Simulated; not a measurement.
Runs of the program on Fe2O3 (Hematite). Symmetry: R-3c, No. 167, trigonal system. The conventional cell has a = 5.038 Å, b = 5.038 Å, c = 13.772 Å, α = 90.00°, β = 90.00°, γ = 120.00°. Fe (site symmetry 3) is surrounded by 6 O at 1.95 to 2.12 Å. O (site symmetry 2) is surrounded by 4 Fe at 1.95 to 2.12 Å.

| level | gap on the mesh (eV) | pressure (GPa) | moment (μB) | relaxed volume (Å³/atom) |
| --- | --- | --- | --- | --- |
| PBE+D3(BJ) | none | 0.0 | 4.00 | 8.63 |
| PBE+D4 | none | 0.0 | 4.00 | 8.61 |
| PBE+D3(BJ)-ATM | none | 0.0 | 4.00 | (a) |
| PBE | none | 0.0 | 4.00 | 8.75 |

Alike in all rows: task relaxation of cell and atoms; potentials or basis built-in PAW; spin collinear, ferromagnetic start; cell relaxed; k mesh 7 × 7 × 7; cutoff (eV) 420; smearing fermi-dirac 0.05 eV.

Task: Fill in the values left out.

Result: (a) 8.65.

Caveats: the plane-wave basis is chosen anew once the cell has moved, so the energies of steps on either side of that aren't comparable; semilocal functionals often make such compounds metallic where correlation or magnetic order opens a gap, which also shifts bond lengths; only a ferromagnetic start was run, and an antiferromagnetic order may lie lower in energy; pairwise dispersion overbinds metals, which lowers pressure and volume (some runs).

A gap of «none» marks a metal or a gap under the smearing width.

Timing: 4 timed runs behind this (inputs of 10 atoms) needed 3.3 to 3.7 min of wall time each, on 4 threads of Arm Neoverse V1. Of these: PBE+D3(BJ) cell relaxation, 3.3 min; PBE cell relaxation, 3.5 min; PBE+D4 cell relaxation, 3.7 min. The times give a sense of scale, and aren't a controlled comparison. The hosts were shared, and the program was a development build.
